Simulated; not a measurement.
**Two states of NiF2**

```
F Ni
1.0
     9.43812    0.00000    0.00000
     0.00000    4.71906    0.00000
     0.00000    0.00000    3.12960
F Ni
8 4
Direct
  0.15185 0.30369 0.00000
  0.65185 0.30369 0.00000
  0.09816 0.80369 0.50000
  0.59815 0.80369 0.50000
  0.34815 0.69631 0.00000
  0.84815 0.69631 0.00000
  0.40185 0.19631 0.50000
  0.90185 0.19631 0.50000
  0.00000 0.00000 0.00000
  0.50000 0.00000 0.00000
  0.25000 0.50000 0.50000
  0.75000 0.50000 0.50000
```

The numbers come from plane-wave PAW DFT: r2SCAN, 500 eV, 2×4×6 Γ-centred k points, gaussian occupations (width 0.1979 eV). Nothing was relaxed.

State A: Ni9 down, Ni10 down, Ni11 up, Ni12 up (collinear spin). State B: Ni9 up, Ni10 down, Ni11 up, Ni12 down (collinear spin).

Compare the two self-consistent states.

State A is lower by 4.2 meV an atom at zero smearing.

```json
{"state": "A", "free energy (meV/atom)": "0.0", "largest moment in a small sphere (μB)": "1.72", "net moment (μB/cell)": "0.00", "gap on mesh (eV)": "3.00", "pressure (GPa)": "-6.1", "largest force (eV/Å)": "0.05"}
{"state": "B", "free energy (meV/atom)": "4.2", "largest moment in a small sphere (μB)": "1.73", "net moment (μB/cell)": "0.00", "gap on mesh (eV)": "2.95", "pressure (GPa)": "-5.9", "largest force (eV/Å)": "0.09"}
```

Origin: a database entry at a rescaled volume. Caveats: wide smearing; gaps of Fe, Co and Ni magnets come out low on these datasets.

Run times: of two timed runs behind this (inputs of 12 atoms), the shorter took 2.6 min of wall time and the longer 3.8 min, on 2 threads (processor not recorded). The program was a development build.
